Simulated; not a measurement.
Runs of the program on BaTiO3. Symmetry: R3m, No. 160, trigonal system. Conventional cell: a = 5.655 Å, b = 5.655 Å, c = 6.955 Å, α = 90.00°, β = 90.00°, γ = 120.00°. Ba (site symmetry 3m) is surrounded by 12 O at 2.79 to 2.89 Å. Ti (site symmetry 3m) has 6 O at 1.87 to 2.14 Å as nearest neighbours. O (site symmetry m) is surrounded by 2 Ti at 1.87 to 2.14 Å.

```tsv
level	gap on the mesh (eV)	pressure (GPa)	largest force (eV/Å)
LDA	(b)	(a)	0.16
PBEsol	(c)	-1.2	0.14
r2SCAN	2.85	1.8	0.13
PBE	2.49	5.0	0.14
```

Alike in all rows: task band structure; potentials or basis all-electron LAPW, scalar-relativistic; no spin polarisation; cell as given; k mesh 7 × 7 × 7; cutoff (eV) 408; smearing fermi-dirac 0.05 eV; basis error allowed 0.002 eV/atom.

Task: Fill in the values left out.

Result: (a) -5.9; (b) 2.41; (c) 2.45.

Caveats: spin-orbit coupling is left out, which moves the levels of the heavy elements.

A k mesh can miss the band edges, and the runs leave out spin-orbit coupling on Ba.

Wall times with 5 atoms in the input: PBE band structure, 38 s; LDA band structure, 40 s; PBEsol band structure, 40 s; r2SCAN band structure, 41 s. They ran on 4 threads of Arm Neoverse V1. The times give a sense of scale, and aren't a controlled comparison. The hosts were shared with other jobs. The program was a development build.
